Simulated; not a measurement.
A plane-wave DFT run (scalar-relativistic PAW potentials unless the input names others): input and command.

```yaml
crystal:
  lattice:
    - [4.1002254309, 0.0, 0.0]
    - [-2.0501127154, 3.5508993844, 0.0]
    - [0.0, 0.0, 4.9907665843]
  atoms:
    - { symbol: Al, position: [0.0, 0.0, 0.0] }
    - { symbol: Al, position: [0.3333333333, 0.6666666667, 0.3514965415] }
    - { symbol: Al, position: [0.6666666667, 0.3333333333, 0.6485034585] }
    - { symbol: Cu, position: [0.3333333333, 0.6666666667, 0.8404273271] }
    - { symbol: Cu, position: [0.6666666667, 0.3333333333, 0.1595726729] }
basis:
  ecutwfc: 420
kpoints:
  mp_grid: { grid: [12, 12, 8] }
hamiltonian:
  xc: pbe
scf:
  occupations: { method: gaussian, width: 0.1 }
  max_iter: 60
output:
  forces: true
  eigenvalues: true
  stress: true
total_charge: 10
```

```bash
dft run input.yaml --threads 1 --pin off --max-ram 2560MiB --backend cpu --events-out ev --progress --plain --runs-dir out
```

Abridged log:
```
Basis set: ecut = 420 eV, 1397 PW (Γ), exchange–correlation on 60×60×72 points (8 copies of the dense FFT grid, shifted against one another)
Bands: 24, of which v1, the nominal top of the filled ones, is band 19 counted from 1 (18 counted from 0)
Symmetry: 12 space group operations
k-points: 131 of 1152
SCF iter   1: F=—  HF=-15346.573887 eV  |F-HF|=—  |Δ(HF+E_count)|=         —  Δρ=1.19e0  dr2=6.78e2  ethr=1.77e-3  ⟨swp⟩=8.8  Hψ=20095  notcnv=0
SCF iter   2: F=—  HF=-15054.525323 eV  |F-HF|=—  |Δ(HF+E_count)|=    2.92e2  Δρ=5.40e-1  dr2=2.27e2  ethr=1.77e-3  ⟨swp⟩=7.7  Hψ=13302  notcnv=0  defer=131
SCF iter   3: F=—  HF=-14957.704764 eV  |F-HF|=—  |Δ(HF+E_count)|=    9.68e1  Δρ=1.93e-1  dr2=5.53e1  ethr=1.77e-3  ⟨swp⟩=9.4  Hψ=11987  notcnv=0  defer=189
SCF iter   4: F=—  HF=-14967.160409 eV  |F-HF|=—  |Δ(HF+E_count)|=    9.46e0  Δρ=7.03e-1  dr2=2.12e2  ethr=1.77e-3  ⟨swp⟩=9.0  Hψ=14746  notcnv=0  defer=148  recentre
SCF iter   5: F=—  HF=-15047.466318 eV  |F-HF|=—  |Δ(HF+E_count)|=    8.03e1  Δρ=6.02e-1  dr2=1.99e2  ethr=1.77e-3  ⟨swp⟩=9.6  Hψ=17181  notcnv=0  defer=45
SCF iter   6: F=—  HF=-14980.448175 eV  |F-HF|=—  |Δ(HF+E_count)|=    6.70e1  Δρ=4.46e-1  dr2=1.10e2  ethr=1.77e-3  ⟨swp⟩=6.6  Hψ=10603  notcnv=0  defer=137
SCF iter   7: F=—  HF=-14949.561899 eV  |F-HF|=—  |Δ(HF+E_count)|=    3.09e1  Δρ=6.96e-2  dr2=4.65e0  ethr=1.77e-3  ⟨swp⟩=7.8  Hψ=11402  notcnv=0  defer=139
SCF iter   8: F=—  HF=-14949.164853 eV  |F-HF|=—  |Δ(HF+E_count)|=   3.97e-1  Δρ=1.46e-2  dr2=3.81e-1  ethr=1.77e-3  ⟨swp⟩=7.5  Hψ=8776  notcnv=0  defer=101
   ...
SCF iter  12: F=—  HF=-14949.205060 eV  |F-HF|=—  |Δ(HF+E_count)|=   7.13e-1  Δρ=2.48e-2  dr2=3.88e-1  ethr=1.03e-3  ⟨swp⟩=4.9  Hψ=7687  notcnv=0  defer=63
SCF iter  13: F=—  HF=-14949.187227 eV  |F-HF|=—  |Δ(HF+E_count)|=   1.78e-2  Δρ=1.96e-2  dr2=2.37e-1  ethr=1.03e-3  ⟨swp⟩=1.2  Hψ=4161  notcnv=0  defer=65
SCF iter  14: F=—  HF=-14949.164124 eV  |F-HF|=—  |Δ(HF+E_count)|=   2.31e-2  Δρ=4.60e-3  dr2=1.34e-2  ethr=6.41e-4  ⟨swp⟩=2.5  Hψ=3576  notcnv=0  defer=67
SCF iter  15: F=—  HF=-14949.163188 eV  |F-HF|=—  |Δ(HF+E_count)|=   9.36e-4  Δρ=1.36e-4  dr2=2.53e-5  ethr=3.61e-5  ⟨swp⟩=2.2  Hψ=4128  notcnv=0  defer=64
SCF iter  16: F=—  HF=-14949.163253 eV  |F-HF|=—  |Δ(HF+E_count)|=   6.56e-5  Δρ=1.73e-4  dr2=1.42e-5  ethr=6.83e-8  ⟨swp⟩=3.4  Hψ=6048  notcnv=0  defer=64
SCF iter  17: F=—  HF=-14949.163253 eV  |F-HF|=—  |Δ(HF+E_count)|=   1.99e-7  Δρ=1.79e-4  dr2=1.81e-5  ethr=3.84e-8  ⟨swp⟩=2.2  Hψ=4652  notcnv=0  defer=64
SCF iter  18: F=—  HF=-14949.163252 eV  |F-HF|=—  |Δ(HF+E_count)|=   1.51e-6  Δρ=2.29e-5  dr2=4.91e-7  ethr=3.84e-8  ⟨swp⟩=1.2  Hψ=3103  notcnv=0  defer=64
SCF iter  19: F=-14949.163252 eV  HF=-14949.163252 eV  |F-HF|=4.15e-9  |Δ(HF+E_count)|=   1.03e-7  Δρ=4.76e-6  dr2=4.04e-8  ethr=2.70e-10  ⟨swp⟩=11.8  Hψ=22572  notcnv=0
SCF 1 converged in 19 iterations: F = -14949.163252 eV  dr2 = 4.04e-8
SCF converged after 19 iterations
Free energy (F): -14949.163252 eV
Harris-Foulkes:  -14949.163252 eV  (|F-HF|=4.15e-9)
Internal energy: -14949.112283 eV  (E = F + TS)
E sigma→0 (E₀):  -14949.137767 eV
Entropy (-TS):   -0.050969 eV (-10.194 meV/atom)
Fermi energy:    6.029177 eV
--- Forces (eV/Å), atoms counted from 1 ---
  atom   1  Al     0.00000000     0.00000000     0.00000000
  atom   2  Al     0.00000000     0.00000000    -0.09255018
  atom   3  Al     0.00000000     0.00000000     0.09255018
  atom   4  Cu     0.00000000     0.00000000     1.50378425
  atom   5  Cu     0.00000000     0.00000000    -1.50378425
--- Stress (GPa, compression-positive) ---
      121.745627       0.000000       0.000000
        0.000000     121.745627       0.000000
        0.000000       0.000000     126.375824
  P = ⅓ Tr σ = 123.2890 GPa (1232.890 kbar)
```

Problem. Find the fault.

Solution. The fault is a net charge on a solid that should be neutral, 10 electrons a cell too few, offset by a uniform background, so that energy and pressure hang on that convention (total_charge: not typed → 10, the first being the value of the sound run). Setting it back cures it. The run converged all the same, with a total energy on another zero, pressure 123.29 GPa (with the neutralising background of the charged cell), largest force 1.504 eV/Å, no gap on the mesh, so convergence alone doesn't show that an input is right. A reference run on usual settings, whose relaxation ended at this geometry, converged, and the end of its own relaxation has pressure 3.34 GPa, largest force 0.010 eV/Å, no gap on the mesh (its cell was held, or driven to that pressure on purpose).

It took 18 s on 1 thread of Intel(R) Xeon(R) 6975P-C (Granite Rapids), with other jobs on the host, peak memory 0.51 GiB.